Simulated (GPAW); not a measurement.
# In (P6_3/mmc) in GPAW: equation of state with r2SCAN

Aim: the equation of state of In with r2SCAN.

Everything below comes from runs of GPAW 26.7.0. Logs are shortened: lines on timing, memory, paths and dates and some standing lists are left out, and cuts for length are marked. The log counts tension as positive stress, the text compression.

## (1) The crystal as given

It takes space group P6_3/mmc (No. 194, hexagonal). The conventional cell has a = 3.335 Å, b = 3.335 Å, c = 5.509 Å, α = 90.00°, β = 90.00°, γ = 120.00°. Around In (site symmetry -6m2) lie 12 In at 3.34 to 3.36 Å.

This isn't the form of In at room conditions, which is tetragonal.

## (2) Equation of state, r2SCAN

File run.py:

```python
from ase import Atoms
from ase.eos import EquationOfState
from ase.io import Trajectory
from ase.units import GPa
from gpaw import GPAW, PW

atoms = Atoms(['In', 'In'],
              cell=[[3.335484782, 0.0, 0.0],
                    [-1.667742391, 2.8886145552, 0.0],
                    [0.0, 0.0, 5.50914292]],
              scaled_positions=[[0.6666666667, 0.3333333333, 0.75],
                                [0.3333333333, 0.6666666667, 0.25]],
              pbc=True)

traj = Trajectory('eos.traj', 'w')
volumes, energies = [], []
for x in [0.94, 0.96, 0.98, 1.0, 1.02, 1.04, 1.06]:
    a = atoms.copy()
    a.set_cell(atoms.cell * x**(1 / 3), scale_atoms=True)
    calc = GPAW(mode=PW(600),
                xc='MGGA_X_R2SCAN+MGGA_C_R2SCAN',
                kpts={'size': (7, 7, 4), 'gamma': True},
                occupations={'name': 'fermi-dirac', 'width': 0.05},
                nbands=23,
                convergence={'density': 1e-05, 'energy': 1e-05},
                maxiter=150,
                txt=f'eos-{x:.2f}.txt')
    a.calc = calc
    energies.append(a.get_potential_energy(force_consistent=True))
    volumes.append(a.get_volume())
    p = -a.get_stress()[:3].mean() / GPa
    calc.write(f'eos-{x:.2f}.gpw')
    traj.write(a)
    print(f'{x:.2f} {volumes[-1]:10.4f} A^3 {energies[-1]:14.6f} eV {p:9.3f} GPa', flush=True)

v0, e0, B = EquationOfState(volumes, energies, eos='birchmurnaghan').fit()
print(f'V0 = {v0:.4f} A^3, E0 = {e0:.6f} eV, B0 = {B / GPa:.2f} GPa')
```

Potentials or basis: GPAW PAW data sets (gpaw-data 1.2.1), pw.

Command:

```console
> OMP_NUM_THREADS=1 python run.py
```

Log:

```text
__  _  _
 | _ |_)|_||  |
 |__||  | ||/\| - 26.7.0

Input parameters:
  mode=PW(ecut=600.0),
  convergence={'density': 1e-05, 'energy': 1e-05},
  kpts=MonkhorstPack(size=(7, 7, 4), gamma=True),
  maxiter=150,
  nbands=23,
  occupations=Occupations(name='fermi-dirac', width=0.05),
  xc=XC(name='MGGA_X_R2SCAN+MGGA_C_R2SCAN')

Diagonalizing LCAO Hamiltonian
Converting LCAO to pw mode

           In

        In

Atoms  # Å, Bohr magnetons
|   | symbol |         x |        y |        z |    initial magnetic moments |
|---|--------|-----------|----------|----------|-----------------------------|
| 0 |     In |  1.633697 | 0.943216 | 4.047510 | ( 0.0000,  0.0000,  0.0000) |
| 1 |     In | -0.000000 | 1.886431 | 1.349170 | ( 0.0000,  0.0000,  0.0000) |

Unit cell  # Å
| periodic |         x |        y |        z |  lengths |     angles |
|----------|-----------|----------|----------|----------|------------|
|      yes |  3.267395 | 0.000000 | 0.000000 | 3.267395 |  90.000000 |
|      yes | -1.633697 | 2.829647 | 0.000000 | 3.267395 |  90.000000 |
|      yes |  0.000000 | 0.000000 | 5.396680 | 5.396680 | 120.000000 |

Number of symmetries: 12
Symmetry operations  # r_c * U_cc + t_c -> r_c
|    | kind |            matrix            |
|----|------|------------------------------|
|  0 |  σ   |  1, 1, 0,  0,-1, 0,  0, 0, 1 |
|  1 |  S6  |  1, 1, 0, -1, 0, 0,  0, 0,-1 |
|  2 |  E   |  1, 0, 0,  0, 1, 0,  0, 0, 1 |
|  3 |  C2  |  1, 0, 0, -1,-1, 0,  0, 0,-1 |
|  4 |  C2  |  0, 1, 0,  1, 0, 0,  0, 0,-1 |
|  5 |  C3  |  0, 1, 0, -1,-1, 0,  0, 0, 1 |
|  6 |  S6  |  0,-1, 0,  1, 1, 0,  0, 0,-1 |
|  7 |  σ   |  0,-1, 0, -1, 0, 0,  0, 0, 1 |
|  8 |  σ   | -1, 0, 0,  1, 1, 0,  0, 0, 1 |
|  9 |  i   | -1, 0, 0,  0,-1, 0,  0, 0,-1 |
| 10 |  C3  | -1,-1, 0,  1, 0, 0,  0, 0, 1 |
| 11 |  C2  | -1,-1, 0,  0, 1, 0,  0, 0,-1 |

BZ-sampling:
  Number of BZ points: 196
  Number of IBZ points: 28

  Monkhorst-Pack size: [7, 7, 4]
  Monkhorst-Pack shift: [0.0, 0.0, 0.125]

K-points  # in reciprocal-cell coordinates
|     |                                coordinates |     weight |
|-----|--------------------------------------------|------------|
|   0 | (  0.00000000,   0.00000000,   0.00000000) | 0.00510204 |
|   1 | (  0.00000000,   0.00000000,   0.25000000) | 0.01020408 |
|   2 | (  0.00000000,   0.00000000,   0.50000000) | 0.00510204 |
|   3 | (  0.14285714,   0.00000000,  -0.25000000) | 0.03061224 |
|   4 | (  0.14285714,   0.00000000,   0.00000000) | 0.03061224 |
|   5 | (  0.14285714,   0.00000000,   0.25000000) | 0.03061224 |
|   6 | (  0.14285714,   0.00000000,   0.50000000) | 0.03061224 |
|   7 | (  0.28571429,  -0.14285714,   0.00000000) | 0.03061224 |
|   8 | (  0.28571429,  -0.14285714,   0.25000000) | 0.06122449 |
|   9 | (  0.28571429,  -0.14285714,   0.50000000) | 0.03061224 |
| ... |                                            |            |
|  27 | (  0.42857143,   0.42857143,   0.50000000) | 0.03061224 |

Plane wave coefficients: 1702
Cutoff: 600.0 eV

Spin-components: 1 (collinear spins)
Bands:           23
Projectors:      12
Spin-degeneracy: 2
Datatype:        complex128

Parallelization:
  kpt:    1
  domain: 1
  band:   1

Density:
  Valence electrons: 26.0
  Components: 1
  Grid points: [20 20 32]
  Charge: 0.0  # |e|

Potential:
  Grid points: [20 20 32]

species:
  In:
    name:    Indium
    Z:       49.0
    valence: 13
    core:    36
    charge:  0.0  # [|e|]
    compensation charges:
      type: gauss
      rc: 0.36  # [Å]
      lmax: 2
    cutoffs:
      filter: 2.09  # [Å]
      core: 2.48  # [Å]
    projectors
    | kind |    occ | energy [eV] | rcut [Å] |
    |------|--------|-------------|----------|
    |   5s |  2.000 |      -8.203 |    1.185 |
    |   5p |  1.000 |      -2.521 |    1.244 |
    |   4d | 10.000 |     -18.629 |    1.148 |
    |    s |        |      19.008 |    1.185 |
    |    p |        |      24.691 |    1.244 |
    |    d |        |       8.583 |    1.148 |

    Using partial waves for In as LCAO basis

Reference energy: -319950.839320  # eV

eigensolver:
  PPCG
  Converge bands: occupied
  niter=2

density mixing:
  MSR1-Mixer
  Pratt-step length: 0.05
  Maximum mixing coefficient: 0.75
  Old densities: 10
  SVD Regularization: 0.005
  Good broyden scale: 1.0
  Trust region scale: 1.0
  Backstep threshold: 4.0
  History deletion threshold: 6.0
  Fourier metric: weight=20.0, sigma=0.015

occupation numbers:
  Fermi-Dirac:
    width: 0.0500  # eV

poisson solver:
  ecut: 4800.0  # eV

xc functional:
  name: MGGA_X_R2SCAN+MGGA_C_R2SCAN with 2 nearest neighbor stencil

convergence criteria:
[... 6 lines left out ...]
|iter     | |      energy | eigst |  dens |
|---------|-|-------------|-------|-------|
|iter:   1| |  -36.439146 | -0.30 |       |
|iter:   2| |  -33.892406 | -1.13 | -1.61 |
|iter:   3| |  -33.917407 | -2.76 | -1.63 |
|iter:   4| |  -33.948426 | -2.55 | -1.74 |
|iter:   5| |  -33.961261 | -2.79 | -2.07 |
|iter:   6| |  -33.961456 | -4.58 | -2.56 |
|iter:   7| |  -33.961831 | -4.84 | -2.74 |
|iter:   8| |  -33.961826 | -6.72 | -3.28 |
|iter:   9| |  -33.961823c| -6.66 | -3.30 |
|iter:  10| |  -33.961824c| -7.27 | -3.51 |
|iter:  11| |  -33.961824c| -6.75 | -3.70 |
|iter:  12| |  -33.961825c| -7.31 | -4.22 |
|iter:  13| |  -33.961825c| -7.61c| -5.12c|

Converged in 13 steps
Energy contributions relative to reference atoms: (reference = -319950.839320)

Energy contributions:
  Kinetic:          38.224028
  Coulomb:         -34.452912
  Zero:              0.230605
  External:          0.000000
  Xc:              -37.960435
  Entropy:          -0.006223
  Spinorbit:         0.000000
  ----------------------------
  Free energy:     -33.964937
  Extrapolated:    -33.961825

dipole moment: (-0.000000, -0.000000, -0.000001)  # |e|*Ang

Fermi level: 7.585
Eigenvalues  # (at kpt = [0.000, 0.000, 0.000])
| band index |      eig [eV] | occ [0-2] |
|------------|---------------|-----------|
|          0 |        -7.848 |     2.000 |
|        ... |               |           |
|          5 |        -7.686 |     2.000 |
|          6 |        -7.598 |     2.000 |
|          7 |        -7.598 |     2.000 |
|          8 |        -7.374 |     2.000 |
|          9 |        -7.374 |     2.000 |
|         10 |        -2.927 |     2.000 |
[... 8 lines left out ...]
|         19 |        19.850 |     0.000 |
|         20 |        22.473 |     0.000 |
|        ... |               |           |
|         22 |        23.253 |     0.000 |

No gap
No difference between direct/indirect transitions

Stress tensor  # eV/Ang^3
|         x |         y |         z |
|-----------|-----------|-----------|
| -0.016079 |  0.000000 |  0.000000 |
|  0.000000 | -0.016079 |  0.000000 |
|  0.000000 |  0.000000 | -0.005979 |

# Writing to eos-0.94.gpw (mode='')
```

It took 5.5 min on 1 thread of Arm Neoverse V2, shared host; peak memory 0.74 GiB.

What came out:

| Item | Value |
| --- | --- |
| Equilibrium volume | 26.03 Å³/atom (rough: see the caveat) |
| Bulk modulus at fixed shape and positions | 44 GPa (rough) |

Energy against volume, from the lowest point:
```
volume (Å³/atom)  energy (meV/atom)
          24.948               6.90
          25.478               1.73
          26.009               0.00
          26.540               1.31
          27.071               5.25
          27.602              11.44
          28.133              19.53
```

Caveat: the cell was scaled at fixed shape and fractional positions, which overstates the stiffness of a crystal with free parameters, most of all of layers and chains; the PAW data sets were made with another functional, which shifts forces and pressure a little.

## (3) The reference run

An earlier run on the cell as given: functional PBE; potentials or basis GPAW PAW data sets (gpaw-data 1.2.1); cutoff 600 eV; basis pw; k mesh 9 × 9 × 5; occupations fermi-dirac, width 0.05 eV; no spin polarisation.

- Pressure: 1.2 GPa
- Band gap on the k mesh: none (metal or under the smearing width)
